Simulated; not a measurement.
**AlP with one Al vacancy: an atom moving towards a vacancy**

A grid of calculations on AlP with one Al vacancy (15 atoms in the cell, cell charge −3), to see where the energy is lowest and how it rises around there.

The COD entry's cell or inner coordinates are ideal or old and differ from later refinements, so a difference from it is no clean test against experiment.

Program: an electronic-structure code. Level of theory: DFT LDA, scalar-relativistic, plane waves, PAW. These are calculated values, not measurements.

1 further run of the same task is left out (set aside as unsound or not needed).

### Step 1. Starting point

It takes space group F-43m (No. 216, cubic). The conventional cell has a = 5.434 Å, b = 5.434 Å, c = 5.434 Å, α = 90.00°, β = 90.00°, γ = 90.00°. Around Al (site symmetry -43m) lie 4 P at 2.35 Å. P (site symmetry -43m) has 4 Al at 2.35 Å as nearest neighbours.

Coordinates:

```xyz
2
Lattice="0.0000 2.7169 2.7169 2.7169 0.0000 2.7169 2.7169 2.7169 0.0000" Properties=species:S:1:pos:R:3 pbc="T T T"
Al    0.0000    0.0000    0.0000
P     4.0754    4.0754    4.0754
```

This cell was relaxed beforehand with the same method: volume 20.06 Å³/atom, gap on the mesh 1.42 eV.

### Step 2. Al vacancy, atom 1 moved a little way towards it, host rigid

input.yaml reads:

```yaml
crystal:
  lattice:
    - [0.0, -5.4338979818, -5.4338979818]
    - [-5.4338979818, -5.4338979818, 0.0]
    - [-5.4338979818, 0.0, -5.4338979818]
  atoms:
    - { symbol: Al, position: [0.5130128829, 0.35, -0.0130128829] }
    - { symbol: Al, position: [0.5, 0.0, 0.5] }
    - { symbol: Al, position: [0.5, 0.5, 0.5] }
    - { symbol: Al, position: [1.0, 0.0, 0.0] }
    - { symbol: Al, position: [1.0, 0.5, 0.0] }
    - { symbol: Al, position: [1.0, 0.0, 0.5] }
    - { symbol: Al, position: [1.0, 0.5, 0.5] }
    - { symbol: P, position: [0.125, 0.125, 0.125] }
    - { symbol: P, position: [0.125, 0.625, 0.125] }
    - { symbol: P, position: [0.125, 0.125, 0.625] }
    - { symbol: P, position: [0.125, 0.625, 0.625] }
    - { symbol: P, position: [0.625, 0.125, 0.125] }
    - { symbol: P, position: [0.625, 0.625, 0.125] }
    - { symbol: P, position: [0.625, 0.125, 0.625] }
    - { symbol: P, position: [0.625, 0.625, 0.625] }
total_charge: -3
basis:
  ecutwfc: 420
kpoints:
  mp_grid: { grid: [4, 4, 4] }
hamiltonian:
  xc: lda
  pseudopotentials: { kind: paw, paw: { folder: soft_1 } }
scf:
  occupations: { method: gaussian, width: 0.05 }
output:
  forces: true
  stress: true
  eigenvalues: true
  write_density: true
  write_potential: true
  elf: true
  volumetric_format: npy
```

Run with:

```sh
> dft run input.yaml --threads 4 --pin off --max-ram 8192MiB --backend cpu --events-out ev --progress --plain --runs-dir out
```

The log of the run, shortened:

```text
[...]
SCF converged after 9 iterations
Free energy (F): -9378.182932 eV
[...]
E sigma→0 (E₀):  -9378.180775 eV
Entropy (-TS):   -0.004314 eV (-0.288 meV/atom)
Fermi energy:    5.813024 eV
[...]
--- Forces (eV/Å), atoms counted from 1 ---
  atom   1  Al   -10.92041458   -13.40827888    28.23216620
  atom   2  Al    -0.31897931    -0.65054224    -0.73301770
  atom   3  Al     1.49971050    -0.83641421     0.38642023
  atom   4  Al    -0.61903618    -0.22923390    -0.81387126
  atom   5  Al    -0.88416917     1.42532426     0.27583727
  atom   6  Al     0.20177826     0.15112584     1.32202267
  atom   7  Al    -0.06001145    -0.19562862     0.52387658
  atom   8  P      0.42935348    -0.24720698    -0.23776616
[...]
--- Stress (GPa, compression-positive) ---
       -4.171055       2.531737      -6.254102
        2.531737      -2.405892      -8.104791
       -6.254102      -8.104791      13.674454
  P = ⅓ Tr σ = 2.3658 GPa (23.658 kbar)
--- Band table (eV; the first three rows and the last of 36) ---
[...]
```

It took 13 s on 4 threads of Intel Xeon Platinum 8488C (Sapphire Rapids), shared host; peak memory 0.94 GiB.

Density in a lattice plane of the grid's cell (edges 7.68 and 7.68 Å, at 0.125 of the third edge), which holds P.

Ten even steps from ' ' (0.04 e/Å³) to '@' (0.82 e/Å³):
```
..::::::::--::..            ..::------::::::....
............                      ..............
----::..                                    ..::
==++==::..            ..::--::..            ..--
**%%%%**--..        ..--++####++--..        ..--
**%%##%%##==..      ..--**%%######==..      ..--
**##--..++##==::..  ..--**##--::**##==::..  ..--
++%%**::--%%##==::....::++%%**::--%%##==::....::
--**%%%%##%%%%++--::..::==**%%##**%%%%++--::..::
::--++********==--::....::--++********++--::....
..::::::::--::::::::......::::--------::::::....
::..........  ................................::
----::..            ..::::::::..          ....::
==++==::..          ..::==++==::..          ..--
**%%%%**--..        ..--**%%%%**--..        ..--
##%%##%%##==..      ..--##%%######==..      ..--
**##--..**##--..    ..--##%%--::**##==::......--
++%%**..--%%**::      ..++@@##::--%%##==::....--
==**%%%%##%%##--..      ::++@@@@##@@%%++--::..::
::--==******++--..        ::==**%%##**==--::....
```
Columns run along the first of these edges and rows up along the second, over one cell in 24 and 20 even steps from the bottom left corner. Atoms in the plane (fractional): P at (0.12, 0.12), P at (0.12, 0.62), P at (0.62, 0.12), P at (0.62, 0.62).

ELF in the same plane.

Ten even steps from '0' (0.00) to '9' (0.90):
```
257788885200025787776521
444344442101111234433334
886311110024553111111247
999741000158998741000158
999975100268999985200157
865677521268975688631157
850028863258860028863257
994007996358983006997447
999637999547998537999636
699988999733799988999733
257777777631368877777631
444333333333444554444444
886421001246875321111357
999742000147998631000258
999985200257899874100258
864688620158864577521367
840038961148850027853368
983007994127993005986468
999548997213899636998547
799989997300489988888634
```
Columns run along the first of these edges and rows up along the second, over one cell in 24 and 20 even steps from the bottom left corner. Atoms in the plane (fractional): P at (0.12, 0.12), P at (0.12, 0.62), P at (0.62, 0.12), P at (0.62, 0.62).

Both are smooth fields of the valence electrons: close to the nuclei they are not physical.

The highest ELF values outside the cores: 0.94 on the P–Al line, 1.2 Å from P; 0.93 between the atoms, 1.1 Å from P.

### Step 3. Plan of the scan

Atoms count from 1 in the order of the input.

An atom moved over a plane that holds its own site and a neighbouring vacancy.

- path of Al1 from its site (0) to the vacancy (1), 3.842 Å: 11 values from −0.125 to 1.125
- shift of Al1 across the path, along [1 0 -1]: 9 values from −0.500 to 0.500 Å

Nothing else is relaxed (all other atoms held at the sites of the perfect crystal). Points are written as (first, second).

Of the runs on the grid, 6 are shown in the steps below; the others differ only in the two coordinates.

### Step 4. The run at (−0.125, 0.000 Å)

input.yaml: that of step 2 with these lines changed.

```diff
@@ -6,3 +6,3 @@
   atoms:
-    - { symbol: Al, position: [0.5130128829, 0.35, -0.0130128829] }
+    - { symbol: Al, position: [0.5, 0.5625, 0.0] }
     - { symbol: Al, position: [0.5, 0.0, 0.5] }
```

Run with:

```sh
> dft run input.yaml --threads 4 --pin off --max-ram 8192MiB --backend cpu --events-out ev --progress --plain --runs-dir out
```

The log of the run:

```text
Warning: <dir> the record states the generating functional pbe (its physics header spells it `PBE`), which answers neither for hamiltonian.xc's functional nor for the lda family's — results may be inconsistent (PPs are generated against a specific XC)
Warning: <dir> the record states the generating functional pbe (its physics header spells it `PBE`), which answers neither for hamiltonian.xc's functional nor for the lda family's — results may be inconsistent (PPs are generated against a specific XC)
Warning: RAYON_NUM_THREADS=4 ignored (pool sized by the plan → 4); use --threads N
Engine: dft, x86_64-unknown-linux-gnu
Pseudopotentials: kind: paw
Pseudopotential: Al, paw, valence charge 3, recommended cutoff 420 eV (normal), <dir>
Pseudopotential: P, paw, valence charge 5, recommended cutoff 420 eV (normal), <dir>
Functional definition: SPW92
  exchange = slater_x
  correlation = pw_c
Crystal: 15 atoms, lattice volume = 320.896 Å³
Basis set: ecut = 420 eV, 6231 PW (Γ)
Bands: 47, of which v1, the nominal top of the filled ones, is band 32 counted from 1 (31 counted from 0)
Symmetry: 2 space group operations
Space group: Cm (ITA 8), of the structure as read, at distance tolerance 6.8e-5 Å
k-points: 24 of 64 (time reversal used)
Non-local potential: Al, projectors of the file, l = 0: 2, l = 1: 2, l = 2: 1
Non-local potential: P, projectors of the file, l = 0: 2, l = 1: 2, l = 2: 1
PAW form: soft (Blöchl's): semilocal exchange-correlation on the pseudo side does not see the compensation charge
PAW frozen core: Al, regenerated for the run's functional, and the local potential with it (the file was generated under x = pbe(κ = 0.804, μ = 0.2195149727645171), c = pbe(β = 0.06672455060314922))
PAW frozen core: P, regenerated for the run's functional, and the local potential with it (the file was generated under x = pbe(κ = 0.804, μ = 0.2195149727645171), c = pbe(β = 0.06672455060314922))
PAW one-centre angular grid: Al, 110 points (default); XC on 64 Gauss nodes
PAW one-centre angular grid: P, 110 points (default); XC on 64 Gauss nodes
Initial density: superposition of atomic densities (chi_scale 0.1, normalization cell, long waves kept (reshape's long-wave potential 0.02 eV rms))
Initial wavefunctions: pseudopotential atomic-orbital guess
Functional: x = slater, c = lda
SCF iter   1: F=—  HF=-9388.391063 eV  |F-HF|=—  |Δ(HF+E_count)|=         —  Δρ=3.85e-2  dr2=7.11e0  ethr=3.10e-3  ⟨swp⟩=12.2  Hψ=7593  notcnv=0  defer=6
preconditioner: auto → Resta (q_TF=auto, 2.085 Å⁻¹)  ε∞=4.9  [insulator: Δε(μ)=0.543 eV  Ē_g=8.440 eV  σ=0.050 eV  W_gap=1.00  n_scr=58 (ndim 8)  ℏωp=16.6 eV  f_vac=0.000  D(μ)=0.00/eV (n_scr^D=0)  ε∞_Penn≈4.9]
SCF iter   2: F=—  HF=-9386.397192 eV  |F-HF|=—  |Δ(HF+E_count)|=    1.99e0  Δρ=2.05e-2  dr2=1.74e0  ethr=3.10e-3  ⟨swp⟩=3.3  Hψ=2157  notcnv=0  defer=187
SCF iter   3: F=—  HF=-9385.818002 eV  |F-HF|=—  |Δ(HF+E_count)|=   5.79e-1  Δρ=3.06e-3  dr2=3.87e-2  ethr=2.71e-3  ⟨swp⟩=2.7  Hψ=1656  notcnv=0  defer=187
SCF iter   4: F=—  HF=-9385.812170 eV  |F-HF|=—  |Δ(HF+E_count)|=   5.83e-3  Δρ=7.40e-4  dr2=4.65e-3  ethr=6.04e-5  ⟨swp⟩=3.8  Hψ=2246  notcnv=0  defer=168
SCF iter   5: F=—  HF=-9385.812125 eV  |F-HF|=—  |Δ(HF+E_count)|=   4.55e-5  Δρ=4.88e-4  dr2=1.93e-3  ethr=7.27e-6  ⟨swp⟩=2.1  Hψ=1558  notcnv=0  defer=168
SCF iter   6: F=—  HF=-9385.811882 eV  |F-HF|=—  |Δ(HF+E_count)|=   2.43e-4  Δρ=1.08e-4  dr2=7.36e-5  ethr=3.01e-6  ⟨swp⟩=2.0  Hψ=1420  notcnv=0  defer=168
SCF iter   7: F=—  HF=-9385.811840 eV  |F-HF|=—  |Δ(HF+E_count)|=   4.25e-5  Δρ=3.31e-5  dr2=9.21e-6  ethr=1.15e-7  ⟨swp⟩=2.6  Hψ=1644  notcnv=0  defer=168
SCF iter   8: F=—  HF=-9385.811839 eV  |F-HF|=—  |Δ(HF+E_count)|=   6.16e-7  Δρ=7.76e-6  dr2=6.27e-7  ethr=1.44e-8  ⟨swp⟩=2.7  Hψ=1539  notcnv=0  defer=168
SCF iter   9: F=-9385.811839 eV  HF=-9385.811839 eV  |F-HF|=4.96e-9  |Δ(HF+E_count)|=   9.37e-8  Δρ=1.54e-6  dr2=1.44e-8  ethr=1.56e-10  ⟨swp⟩=25.5  Hψ=11815  notcnv=0
SCF 1 converged in 9 iterations: F = -9385.811839 eV  dr2 = 1.44e-8
SCF converged after 9 iterations
Free energy (F): -9385.811839 eV
Harris-Foulkes:  -9385.811839 eV  (|F-HF|=4.96e-9)
Internal energy: -9385.808404 eV  (E = F + TS)
E sigma→0 (E₀):  -9385.810122 eV
Entropy (-TS):   -0.003435 eV (-0.229 meV/atom)
Fermi energy:    5.883075 eV
--- Per-component energies (eV) ---
  E_band       = 6.889886
  E_kinetic    = 746.933547
  E_local      = -687.287719  (includes V_loc(G=0)·N_el)
  E_nonlocal   = 354.897497
  E_hartree    = 209.760352
  E_xc         = -866.325649
  E_vxc        = -730.903194  (∫ρ·V_xc dr)
  E_paw        = -7354.560392  (= ΣΔE_a)
  E_vpaw       = -96.272022  (= ΣTr[D̂ρ^β])
  E_aug_tail   = -0.000027  (compensation charges beyond the density's cutoff)
  E_ewald      = -1790.554843
  E_core_change = 1.328829  (= ΣΔE_core)
  E_smearing   = -0.003435  (= −TS)
  E_closure    = 0.000000  (closes the sum)
  E_deformation_potential = -34.496306  (in the stress; not in F)
  Σ components = -9385.811839   (vs F -9385.811839, Δ=0.00e0)
--- Forces (eV/Å), atoms counted from 1 ---
  atom   1  Al     3.82420202     3.82420202     2.30301479
  atom   2  Al     0.36611902    -1.66163957     0.19151620
  atom   3  Al     1.25389524     0.24593831    -0.27449973
  atom   4  Al    -1.66163957     0.36611902     0.19151620
  atom   5  Al     0.24593831     1.25389524    -0.27449973
  atom   6  Al    -0.08867845    -0.08867845     1.53043148
  atom   7  Al     0.05092915     0.05092915     0.12140009
  atom   8  P      0.34418824    -0.51307526    -0.39832979
  atom   9  P      0.03749989    -0.39708482    -0.18104489
  atom  10  P      0.04446510     0.04446510    -0.06335877
  atom  11  P     -0.06492213    -0.06492213    -0.03943006
  atom  12  P     -0.18994121    -0.18994121     0.61585164
  atom  13  P     -3.25188357    -3.25188357    -3.14317037
  atom  14  P     -0.51307526     0.34418824    -0.39832979
  atom  15  P     -0.39708482     0.03749989    -0.18104489
  max |Σ_I F_I| component: 2.24e-5 eV/Å
--- Stress (GPa, compression-positive) ---
       -4.169795       1.023693       1.994429
        1.023693      -4.169795       1.994429
        1.994429       1.994429      -2.808664
  P = ⅓ Tr σ = -3.7161 GPa (-37.161 kbar)
--- Band table (eV; the first three rows and the last of 24) ---
  k-point 0: bands = ["-7.4526", "-5.9464", "-5.8950", "-5.8407", "-5.1892", "-4.5192", "-4.1901", "-3.7018", "-1.9634", "-1.6463", "-1.4984", "-1.3205", "-1.0950", "-0.8627", "1.7945", "1.8816", "1.9858", "2.0990", "2.1522", "2.2420", "2.3350", "3.1314", "3.4472", "3.7071", "3.7202", "3.7468", "3.7808", "4.0131", "4.3678", "5.3803", "5.6443", "5.6867", "5.8537", "5.8871", "6.0798", "6.1275", "6.4601", "6.5890", "6.8803", "7.0892", "7.1252", "7.5020", "8.2961", "8.3975", "8.5844", "8.8370", "8.9354"]
  k-point 1: bands = ["-7.3061", "-6.1406", "-5.9374", "-5.8496", "-5.2723", "-4.5960", "-4.2577", "-3.8084", "-1.6775", "-1.4096", "-1.1887", "-0.9685", "-0.6918", "-0.5439", "1.3883", "1.5503", "1.6236", "2.0129", "2.1389", "2.2526", "2.3202", "2.4660", "2.7965", "3.0406", "3.2689", "3.5073", "3.7265", "3.7996", "4.1084", "4.9763", "5.5815", "5.8605", "5.9506", "6.1285", "6.2436", "7.0236", "7.1059", "7.3576", "7.4506", "7.5174", "7.7048", "8.0427", "8.5673", "8.7529", "8.8259", "8.8956", "9.1409"]
  k-point 2: bands = ["-7.0499", "-6.5237", "-5.9313", "-5.8192", "-5.3379", "-4.6682", "-4.3158", "-3.9028", "-1.3615", "-1.0156", "-0.9185", "-0.7646", "-0.2146", "0.6919", "0.7289", "1.0104", "1.1426", "1.2199", "1.7707", "2.2131", "2.2708", "2.4394", "2.4707", "2.6353", "2.9497", "3.2795", "3.6907", "3.8108", "3.9464", "4.1638", "5.4929", "5.7891", "6.4453", "6.5573", "6.5876", "6.7845", "7.3286", "7.3901", "7.7031", "8.9379", "9.0057", "9.1009", "9.2163", "9.3468", "9.3933", "9.5082", "9.6390"]
  k-point 23: bands = ["-6.9648", "-6.6676", "-5.8243", "-5.8206", "-5.3976", "-4.7127", "-4.3900", "-3.7680", "-1.3741", "-0.8294", "-0.7100", "-0.6321", "-0.3473", "0.5430", "0.6009", "0.7776", "0.9332", "1.0857", "1.7453", "2.0735", "2.4218", "2.5531", "2.5830", "2.7280", "2.8955", "3.1953", "3.2191", "4.0751", "4.4541", "4.5820", "5.3111", "5.5886", "6.3442", "6.8207", "6.8830", "7.0004", "7.2880", "7.3273", "7.6765", "8.8070", "8.9346", "9.0184", "9.3244", "9.3393", "9.4216", "9.4401", "9.6888"]
```

It took 8.9 s on 4 threads of Intel Xeon Platinum 8488C (Sapphire Rapids), shared host; peak memory 0.82 GiB.

The maps below are laid out on this run's own conventional cell (a, b, c = 13.310, 7.685, 7.685 Å).

Density in a lattice plane of the grid's cell (edges 13.31 and 7.68 Å, at 0.000 of the third edge), which holds Al and P.

Ten even steps from '0' (0.03 e/Å³) to '9' (0.82 e/Å³):
```
159465100121159465100121
266461000111266461000111
269610000000269610000000
254100000000254100000000
112111100001112111100001
014675200011014675200011
159465100121159465100121
266471000111266471000111
269610000000269610000000
254100000000254100000000
112111100001112111100001
014675200011014675200011
```
Columns run along the first of these edges and rows up along the second, over one cell in 24 and 12 even steps from the bottom left corner. Atoms in the plane (fractional): Al at (0.50, 1.00), Al at (0.50, 0.50), Al at (0.00, 0.00), Al at (0.00, 0.50), P at (0.12, 0.38), P at (0.12, 0.88), P at (0.62, 0.37), P at (0.62, 0.88).

ELF in the same plane.

Ten even steps from '0' (0.02) to '9' (0.92):
```
299028400230299028400230
793075000232793075000232
699950000112699950000112
799410000002799410000002
223556520012223556520012
729889820120629889820120
299039500230299039500230
782076000223782076000223
689850000012689850000012
799510000002799510000002
223445410013223445410013
829878610120729878610120
```
Columns run along the first of these edges and rows up along the second, over one cell in 24 and 12 even steps from the bottom left corner. Atoms in the plane (fractional): Al at (0.50, 1.00), Al at (0.50, 0.50), Al at (0.00, 0.00), Al at (0.00, 0.50), P at (0.12, 0.38), P at (0.12, 0.88), P at (0.62, 0.37), P at (0.62, 0.88).

Both are smooth fields of the valence electrons: close to the nuclei they are not physical.

Outside the cores ELF peaks at 0.94 on the P–Al line, 1.1 Å from P; 0.93 beside P, off the lines to its neighbours, 1.0 Å from P.

### Step 5. Grid point (−0.125, −0.500 Å)

input.yaml: that of step 4 with these lines changed.

```diff
@@ -6,3 +6,3 @@
   atoms:
-    - { symbol: Al, position: [0.5, 0.5625, 0.0] }
+    - { symbol: Al, position: [0.4349355855, 0.5625, 0.0650644145] }
     - { symbol: Al, position: [0.5, 0.0, 0.5] }
@@ -35,5 +35 @@
   eigenvalues: true
-  write_density: true
-  write_potential: true
-  elf: true
-  volumetric_format: npy
```

Run with:

```sh
> dft run input.yaml --threads 4 --pin off --max-ram 8192MiB --backend cpu --events-out ev --progress --plain --runs-dir out
```

The log of the run, shortened:

```text
[...]
SCF converged after 9 iterations
Free energy (F): -9384.841208 eV
[...]
E sigma→0 (E₀):  -9384.838851 eV
Entropy (-TS):   -0.004714 eV (-0.314 meV/atom)
Fermi energy:    5.806793 eV
[...]
--- Forces (eV/Å), atoms counted from 1 ---
  atom   1  Al     5.18177744    -0.99754667    -1.75219716
  atom   2  Al     0.60194263    -1.38795121    -0.04106471
  atom   3  Al     1.08920482    -0.13769161    -0.44596202
  atom   4  Al    -1.79774988     0.13108202     0.42455078
  atom   5  Al     0.49129282     1.41822987     0.00893303
  atom   6  Al    -0.18555257     0.01676179     1.48088460
  atom   7  Al    -0.35973348     0.45471753     0.15633460
  atom   8  P      0.34682417    -0.53465108    -0.41464986
[...]
--- Stress (GPa, compression-positive) ---
       -5.240597      -0.237634       0.317775
       -0.237634      -1.894987       3.310304
        0.317774       3.310304      -1.676335
  P = ⅓ Tr σ = -2.9373 GPa (-29.373 kbar)
--- Band table (eV; the first three rows and the last of 36) ---
[...]
```

It took 11 s on 4 threads of Intel Xeon Platinum 8488C (Sapphire Rapids), shared host; peak memory 0.9 GiB.

### Step 6. The run at (−0.125, −0.250 Å)

input.yaml: that of step 5 with these lines changed.

```diff
@@ -6,3 +6,3 @@
   atoms:
-    - { symbol: Al, position: [0.4349355855, 0.5625, 0.0650644145] }
+    - { symbol: Al, position: [0.4674677928, 0.5625, 0.0325322072] }
     - { symbol: Al, position: [0.5, 0.0, 0.5] }
```

Run with:

```sh
> dft run input.yaml --threads 4 --pin off --max-ram 8192MiB --backend cpu --events-out ev --progress --plain --runs-dir out
```

The log of the run, shortened:

```text
[...]
SCF converged after 9 iterations
Free energy (F): -9385.593640 eV
[...]
E sigma→0 (E₀):  -9385.591984 eV
Entropy (-TS):   -0.003310 eV (-0.221 meV/atom)
Fermi energy:    5.866470 eV
[...]
--- Forces (eV/Å), atoms counted from 1 ---
  atom   1  Al     4.66072015     2.09647854     1.31268502
  atom   2  Al     0.48940389    -1.53951627     0.07430529
  atom   3  Al     1.17285925     0.05710766    -0.37014189
  atom   4  Al    -1.74656732     0.24146844     0.31109306
  atom   5  Al     0.39533189     1.33934041    -0.14008915
  atom   6  Al    -0.14345431    -0.03347080     1.51827780
  atom   7  Al    -0.15655080     0.25694227     0.12957528
  atom   8  P      0.34748730    -0.53376918    -0.39950414
[...]
--- Stress (GPa, compression-positive) ---
       -4.877100       0.659663       1.271089
        0.659663      -3.136834       2.565711
        1.271088       2.565711      -2.604410
  P = ⅓ Tr σ = -3.5394 GPa (-35.394 kbar)
--- Band table (eV; the first three rows and the last of 36) ---
[...]
```

Run time: 7.8 s. Hardware: 4 threads of Intel Xeon Platinum 8488C (Sapphire Rapids), shared host; peak memory 0.89 GiB.

(Part 1 of 2 ends here.)
